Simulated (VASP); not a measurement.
The system is TlCu2S2 (Thalcusite).

```
Tl Cu S
1.0
    -1.88855    1.88855    6.68955
     1.88855   -1.88855    6.68955
     1.88855    1.88855   -6.68955
Tl Cu S
1 2 2
Direct
  0.00000 0.00000 0.00000
  0.25000 0.75000 0.50000
  0.75000 0.25000 0.50000
  0.64000 0.64000 0.00000
  0.36000 0.36000 0.00000
```

Base run:

- Program: VASP 6.6.1
- Functional: PW91
- Potentials or basis: VASP PAW PBE potentials, release 64 (Tl_d, Cu, S)
- Cutoff: 520 eV
- k mesh: 7 × 7 × 7
- Occupations: fermi-dirac, width 0.05 eV
- Spin: no spin polarisation

Its results: pressure 0.0 GPa; largest force 0.701 eV/Å.

Q: The run is repeated on the same cell with these changes: functional from PW91 to revPBE. What comes out?

A: Pressure 1.7 GPa; largest force 0.648 eV/Å.

revPBE binds less tightly than PW91, so the same cell stands under more pressure.

Caveats: the PAW data sets were made with another functional, which shifts forces and pressure a little; the run has no spin polarisation.

Wall-clock times with 5 atoms in the input: PW91 band structure, 13 min; revPBE band structure, 14 min. They ran on one MPI rank of Intel Xeon 6975P-C (Granite Rapids). Launch command: `mpirun -np 1 vasp_std > vasp.out`. Each time covers all that its run computed. The hosts were shared with other jobs, which can slow a run.
